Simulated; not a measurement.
# TiBrO: a trial structure relaxed

Where does TiBrO go from the start given, structure reported for this formula (Pmmn, No. 59)?

Computed with an electronic-structure code (DFT PBE, scalar-relativistic, plane waves, PAW, unless a step's input says otherwise).

### 1 The structure to begin with

It takes space group Pmmn (No. 59, orthorhombic). The conventional cell has a = 3.487 Å, b = 3.787 Å, c = 8.529 Å, α = 90.00°, β = 90.00°, γ = 90.00°. Ti (site symmetry mm2) has 4 O at 1.95 to 2.24 Å and 2 Br at 2.54 Å as nearest neighbours. Around Br (site symmetry mm2) lie 2 Ti at 2.54 Å. O (site symmetry mm2) has 4 Ti at 1.95 to 2.24 Å as nearest neighbours.

Coordinates:

```
Ti Br O
1.0
     3.48700    0.00000    0.00000
     0.00000    3.78700    0.00000
     0.00000    0.00000    8.52900
Ti Br O
2 2 2
Direct
  0.00000 0.50000 0.11080
  0.50000 0.00000 0.88920
  0.50000 0.50000 0.32800
  0.00000 0.00000 0.67200
  0.50000 0.50000 0.94500
  0.00000 0.00000 0.05500
```

### 2 A first look at the start

The input, input.yaml:

```yaml
crystal:
  lattice:
    - [3.487, 0.0, 0.0]
    - [0.0, 3.787, 0.0]
    - [0.0, 0.0, 8.529]
  atoms:
    - { symbol: Ti, position: [0.0, 0.5, 0.1108], spin: 1.0 }
    - { symbol: Ti, position: [0.5, 0.0, 0.8892], spin: 1.0 }
    - { symbol: Br, position: [0.5, 0.5, 0.328] }
    - { symbol: Br, position: [0.0, 0.0, 0.672] }
    - { symbol: O, position: [0.5, 0.5, 0.945] }
    - { symbol: O, position: [0.0, 0.0, 0.055] }
basis:
  ecutwfc: 420
kpoints:
  mp_grid: { grid: [6, 6, 2] }
hamiltonian:
  xc: pbe
scf:
  occupations: { method: gaussian, width: 0.1 }
  lower_state_search: "off"
output:
  forces: true
  stress: true
  eigenvalues: true
  populations: true
magnetization:
  spin_polarized: true
```

On the command line:

```console
$ dft run input.yaml --threads 1 --pin off --max-ram 2560MiB --backend cpu --events-out ev --progress --plain --runs-dir out
```

What it wrote (excerpt; [...] marks lines left out):

```text
[...]
SCF converged after 17 iterations
Magnetization: 2.0000 μB (26.0000 up, 24.0000 down)
Absolute magnetization: 2.0577 μB (∫|ρ↑−ρ↓|, with the PAW one-centre terms)
Spin contamination: 0.0082 ħ² per cell (⟨S²⟩ above its minimum at these occupations)
Per-site moments (μB) at R_I (Å): [(0.6448567940861614, 0.8053623191988615), (0.6448567940861611, 0.8053623191988614), (0.0015495923203700896, 1.0493682232365733), (0.0015495923203699873, 1.0493682232365729), (0.000873612700522041, 0.8053623191988614), (0.0008736127005220189, 0.8053623191988615)]
Free energy (F): -11708.186339 eV
[...]
E sigma→0 (E₀):  -11708.177014 eV
Entropy (-TS):   -0.018651 eV (-3.109 meV/atom)
[...]
  atom   4  Br     0.00000000     0.00000000    -0.12876979
  atom   5  O      0.00000000     0.00000000     0.27891154
  atom   6  O      0.00000000     0.00000000    -0.27891154
[...]
--- Stress (GPa, compression-positive) ---
       -0.031934       0.000000       0.000000
        0.000000       2.964875       0.000000
        0.000000       0.000000       0.818691
  P = ⅓ Tr σ = 1.2505 GPa (12.505 kbar)
--- Band table (eV; the first three rows and the last of 64) ---
[...]
--- Löwdin populations: 6 sites ---
  site symbol       q [e]    m [muB]
     0     Ti     10.9711     0.9940
     1     Ti     10.9711     0.9940
     2     Br      7.2088    -0.0030
     3     Br      7.2088    -0.0030
     4      O      6.7236    -0.0033
     5      O      6.7236    -0.0033
  spilling = 0.003858 (of n_electrons = 50.000000)
```

Run time: 21 s. Hardware: 1 thread of Arm Neoverse V2, shared host; peak memory 0.46 GiB.

By site:

```csv
atom,moment in the atom's sphere (μB),Löwdin electrons
Ti1,0.64,10.97
Ti2,0.64,10.97
Br3,0.00,7.21
Br4,0.00,7.21
O5,0.00,6.72
O6,0.00,6.72
```

The Löwdin counts miss 0.19 of the 50 electrons, which the atomic orbitals do not span, so they are no charges.

The probe gives pressure 1.3 GPa, largest force 0.54 eV/Å, gap on this mesh none (metal). With stress or forces this large, a rough relaxation on a coarse mesh goes ahead of the careful one.

(Continued in part 2 of 4.)
